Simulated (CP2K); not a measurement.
# NbC (Niobocarbide) (Fm-3m) in CP2K: further runs

One crystal, NbC (Niobocarbide), is run at these levels: PBE, LDA; tasks: atomic charges.

Everything below comes from runs of CP2K 2026.2. Logs are shortened: lines on timing, memory, paths and dates and some standing lists are left out, and cuts for length are marked.

## 1. Starting point

The structure is cubic, space group Fm-3m (No. 225). Conventional cell: a = 4.469 Å, b = 4.469 Å, c = 4.469 Å, α = 90.00°, β = 90.00°, γ = 90.00°. Nb (site symmetry m-3m) is surrounded by 6 C at 2.23 Å. C (site symmetry m-3m) has 6 Nb at 2.23 Å as nearest neighbours.

## 2. Atomic charges, PBE

nbc_charges.inp reads:

```
&GLOBAL
  PROJECT nbc_charges
  RUN_TYPE ENERGY_FORCE
  PRINT_LEVEL LOW
&END GLOBAL
&FORCE_EVAL
  METHOD QS
  STRESS_TENSOR ANALYTICAL
  &DFT
    BASIS_SET_FILE_NAME BASIS_MOLOPT_UZH
    POTENTIAL_FILE_NAME POTENTIAL_UZH
    &MGRID
      CUTOFF 675
      REL_CUTOFF 60
      NGRIDS 5
    &END MGRID
    &QS
      METHOD GPW
      EPS_DEFAULT 1.0E-9
    &END QS
    &KPOINTS
      SCHEME MONKHORST-PACK 10 10 10
      GAMMA_CENTERED T
      SYMMETRY T
      SYMMETRY_BACKEND SPGLIB
    &END KPOINTS
    &SCF
      SCF_GUESS ATOMIC
      EPS_SCF 1.0E-6
      MAX_SCF 100
      ADDED_MOS 13
      CHOLESKY OFF
      EPS_EIGVAL 1.0E-7
      &DIAGONALIZATION ON
        ALGORITHM STANDARD
      &END DIAGONALIZATION
      &MIXING ON
        METHOD BROYDEN_MIXING
        ALPHA 0.4
        BETA 1.5
        NBUFFER 8
      &END MIXING
      &SMEAR ON
        METHOD FERMI_DIRAC
        ELECTRONIC_TEMPERATURE [K] 580.226
      &END SMEAR
    &END SCF
    &XC
      &XC_FUNCTIONAL PBE
      &END XC_FUNCTIONAL
    &END XC
    &PRINT
      &KPOINTS ON
      &END KPOINTS
      &MULLIKEN ON
      &END MULLIKEN
      &MO ON
        ENERGIES T
        OCCUPATION_NUMBERS T
        &EACH
          QS_SCF 0
        &END EACH
        ADD_LAST NUMERIC
      &END MO
      &LOWDIN ON
      &END LOWDIN
      &HIRSHFELD ON
        SHAPE_FUNCTION GAUSSIAN
      &END HIRSHFELD
      &VORONOI ON
        VORONOI_RADII UNITY
      &END VORONOI
    &END PRINT
  &END DFT
  &SUBSYS
    &CELL
      A 3.1601309158 0.0000000000 0.0000000000
      B 1.5800654579 2.7367536524 0.0000000000
      C 1.5800654579 0.9122512175 2.5802360880
      PERIODIC XYZ
    &END CELL
    &COORD
      SCALED
      Nb  0.0000000000 0.0000000000 0.0000000000
      C   0.5000000000 0.5000000000 0.5000000000
    &END COORD
    &KIND Nb
      BASIS_SET TZVP-MOLOPT-PBE-GTH-q13
      POTENTIAL GTH-PBE-q13
    &END KIND
    &KIND C
      BASIS_SET TZVP-MOLOPT-PBE-GTH-q4
      POTENTIAL GTH-PBE-q4
    &END KIND
    &PRINT
      &ATOMIC_COORDINATES ON
      &END ATOMIC_COORDINATES
      &CELL ON
      &END CELL
    &END PRINT
  &END SUBSYS
  &PRINT
    &FORCES ON
    &END FORCES
    &STRESS_TENSOR ON
    &END STRESS_TENSOR
  &END PRINT
&END FORCE_EVAL
```

Potentials or basis: POTENTIAL_UZH Nb GTH-PBE-q13, C GTH-PBE-q4; TZVP-MOLOPT-PBE-GTH basis.

Launch:

```console
OMP_NUM_THREADS=1 cp2k.psmp -i nbc_charges.inp -o nbc_charges.out
```

nbc_charges.out:

```text

 CP2K| version string:                                       CP2K version 2026.2
 CP2K| Input file name                                           nbc_charges.inp

 GLOBAL| Force Environment number                                              1
 GLOBAL| Basis set file name                                    BASIS_MOLOPT_UZH
 GLOBAL| Potential file name                                       POTENTIAL_UZH
 GLOBAL| MM Potential file name                                     MM_POTENTIAL
 GLOBAL| Coordinate file name                                      __STD_INPUT__
 GLOBAL| Method name                                                        CP2K
 GLOBAL| Project name                                                nbc_charges
 GLOBAL| Run type                                                   ENERGY_FORCE
 GLOBAL| FFT library                                                       FFTW3
[... 8 lines left out ...]
 GLOBAL| CPU model name                                                  UNKNOWN

 CELL| Volume [angstrom^3]:                                            22.315171
 CELL| Vector a [angstrom]:       3.160     0.000     0.000   |a| =     3.160131
 CELL| Vector b [angstrom]:       1.580     2.737     0.000   |b| =     3.160131
 CELL| Vector c [angstrom]:       1.580     0.912     2.580   |c| =     3.160131
 CELL| Angle (b,c), alpha [degree]:                                    60.000000
 CELL| Angle (a,c), beta  [degree]:                                    60.000000
 CELL| Angle (a,b), gamma [degree]:                                    60.000000
 CELL| Numerically orthorhombic:                                              NO
 CELL| Periodicity                                                           XYZ

 CELL_REF| Volume [angstrom^3]:                                        22.315171
 CELL_REF| Vector a [angstrom     3.160     0.000     0.000   |a| =     3.160131
 CELL_REF| Vector b [angstrom     1.580     2.737     0.000   |b| =     3.160131
 CELL_REF| Vector c [angstrom     1.580     0.912     2.580   |c| =     3.160131
 CELL_REF| Angle (b,c), alpha [degree]:                                60.000000
 CELL_REF| Angle (a,c), beta  [degree]:                                60.000000
 CELL_REF| Angle (a,b), gamma [degree]:                                60.000000
 CELL_REF| Numerically orthorhombic:                                          NO
 CELL_REF| Periodicity                                                       XYZ
[... 9 lines left out ...]
 TOTAL NUMBERS AND MAXIMUM NUMBERS

  Total number of            - Atomic kinds:                                   2
                             - Atoms:                                          2
                             - Shell sets:                                     2
                             - Shells:                                        18
                             - Primitive Cartesian functions:                 11
                             - Cartesian basis functions:                     59
                             - Spherical basis functions:                     52

  Maximum angular momentum of- Orbital basis functions:                        3
                             - Local part of the GTH pseudopotential:          2
                             - Non-local part of the GTH pseudopotential:      4
[... 117 lines left out ...]
  Total charge density on r-space grids:       -0.0000000096
  Total charge density g-space grids:          -0.0000000096

  Overlap energy of the core charge distribution:               0.00000000001232
  Self energy of the core charge distribution:               -116.53579788808625
  Core Hamiltonian energy:                                     27.56949283763392
  Hartree energy:                                              35.22642596273021
  Exchange-correlation energy:                                 -8.61663496658761
  Electronic entropic energy:                                  -0.00010482745673
  Fermi energy:                                                 0.56828063104913

  Total energy:                                               -62.35661888187560
  Total energy (extrapolated to T->0):                        -62.35656646814724

 MO| EIGENVALUES AND OCCUPATION NUMBERS FOR K POINT 1
 MO|
 MO|  Index      Eigenvalue [a.u.]        Eigenvalue [eV]             Occupation
 MO|      1              -1.473094             -40.084935               2.000000
 MO|      2              -0.615189             -16.740156               2.000000
 MO|      3              -0.588406             -16.011333               2.000000
 MO|      4              -0.588406             -16.011328               2.000000
 MO|      5               0.189314               5.151496               2.000000
 MO|      6               0.318296               8.661278               2.000000
[... 378 lines left out ...]
 MO|     21               1.719358              46.786110               0.000000
 MO|     22               1.752200              47.679794               0.000000
 MO| Sum:                                                              18.000000
 MO| E(Fermi):            0.568281 a.u.         15.463702 eV

 [... the levels of further k-points ...]

 !-----------------------------------------------------------------------------!
                     Mulliken Population Analysis

 #  Atom  Element  Kind  Atomic population                           Net charge
       1     Nb       1         12.761684                              0.238316
       2     C        2          4.238316                             -0.238316
 # Total charge                             17.000000                 -0.000000

 !-----------------------------------------------------------------------------!

 !-----------------------------------------------------------------------------!
                           Hirshfeld Charges

  #Atom  Element  Kind  Ref Charge     Population                    Net charge
      1       Nb     1      13.000         13.888                        -0.888
      2       C      2       4.000          3.112                         0.888

  Total Charge                                                           -0.000
 !-----------------------------------------------------------------------------!

 VORONOI| Collecting electron density from MPI ranks and sending to library...
 VORONOI| Voronoi integration finished.

 LOWDIN POPULATION ANALYSIS

 #  Atom  Element  Kind  Atomic population                           Net charge
       1     Nb       1         13.673813                             -0.673813
       2     C        2          3.326187                              0.673813
 # Total charge                             17.000000                 -0.000000

 ENERGY| Total FORCE_EVAL ( QS ) energy [hartree]            -62.356621562267492

 FORCES| Atomic forces [hartree/bohr]
 FORCES|   Atom     x               y               z               |f|
 FORCES|      1  6.91221181E-14  1.10287305E-13 -1.71770345E-13   2.15513824E-13
 FORCES|      2 -2.86416058E-15 -1.02645928E-14  7.20543315E-15   1.28640409E-14
 FORCES| Sum     6.62579575E-14  1.00022712E-13 -1.64564912E-13
 FORCES| Total atomic force                                       2.03657237E-13

 STRESS| Analytical stress tensor [bar]
 STRESS|                        x                   y                   z
 STRESS|      x        5.83979900987E+04   6.08772197009E-01   4.17313489374E-01
 STRESS|      y        6.08772197009E-01   5.83969823918E+04   2.88278665454E-01
 STRESS|      z        4.17313489374E-01   2.88278665454E-01   5.83968299700E+04
 STRESS| 1/3 Trace                                             5.83972674868E+04
 STRESS| Determinant                                           1.99148747048E+14

 STRESS| Eigenvectors and eigenvalues of the analytical stress tensor [bar]
 STRESS|                        1                   2                   3
 STRESS| Eigenvalues   5.83966045395E+04   5.83967648931E+04   5.83984330279E+04
 STRESS|      x           0.084121208033     -0.507708413855      0.857412263068
 STRESS|      y          -0.686536206689      0.594117199468      0.419157238041
 STRESS|      z           0.722213029005      0.623904575875      0.298582352019
```

It took 69 s on 1 thread of Arm Neoverse V2, shared host; peak memory 0.35 GiB.

Results:

* Free energy: -1696.8100 eV
* Pressure: 5.8 GPa
* Band gap on the k mesh: none (metal or under the smearing width)
* Mulliken charges: Nb +0.24; C -0.24 e
* Hirshfeld charges: Nb -0.89; C +0.89 e
* Voronoi charges: Nb +1.78; C -1.78 e

Caveat: Hirshfeld charges from Gaussian shapes aren't those from atomic densities; Mulliken charges move with the basis; the basis of atomic orbitals isn't converged, which shifts pressures, moduli and gaps.

## 3. Atomic charges, LDA

nbc_charges.inp, as its differences from that of step 2:

```diff
@@ -48,3 +48,7 @@
     &XC
-      &XC_FUNCTIONAL PBE
+      &XC_FUNCTIONAL
+        &LDA_X
+        &END LDA_X
+        &LDA_C_PW
+        &END LDA_C_PW
       &END XC_FUNCTIONAL
```

Potentials or basis: POTENTIAL_UZH Nb GTH-PBE-q13, C GTH-PBE-q4; TZVP-MOLOPT-PBE-GTH basis.

Launch:

```console
OMP_NUM_THREADS=1 cp2k.psmp -i nbc_charges.inp -o nbc_charges.out
```

Wall time 68 s (1 thread of Arm Neoverse V2, shared host); peak memory 0.35 GiB.

The run converged. Its results:

- Free energy: -1694.2957 eV
- Pressure: -3.0 GPa
- Band gap on the k mesh: none (metal or under the smearing width)
- Mulliken charges: Nb +0.10; C -0.10 e
- Hirshfeld charges: Nb -0.91; C +0.91 e
- Voronoi charges: Nb +1.76; C -1.76 e

Levels at points of the mesh, in eV from the Fermi level:
| k point | band 6 | band 7 | band 8 | band 9 | band 10 | band 11 | band 12 | band 13 |
| --- | --- | --- | --- | --- | --- | --- | --- | --- |
| (0.00, 0.00, 0.00) | -1.32 | -1.32 | -1.32 | -0.12 | -0.12 | -0.12 | 0.41 | 0.41 |
| (0.00, 0.00, 0.50) | -7.59 | -5.15 | -5.15 | 2.24 | 2.24 | 3.72 | 6.61 | 9.29 |
| (0.00, 0.50, 0.50) | -4.25 | -3.66 | -1.18 | -1.18 | 2.11 | 3.37 | 3.37 | 6.76 |

Caveat: Hirshfeld charges from Gaussian shapes aren't those from atomic densities; Mulliken charges move with the basis; the potentials were made for another functional, which shifts forces and pressure; the basis of atomic orbitals isn't converged, which shifts pressures, moduli and gaps.
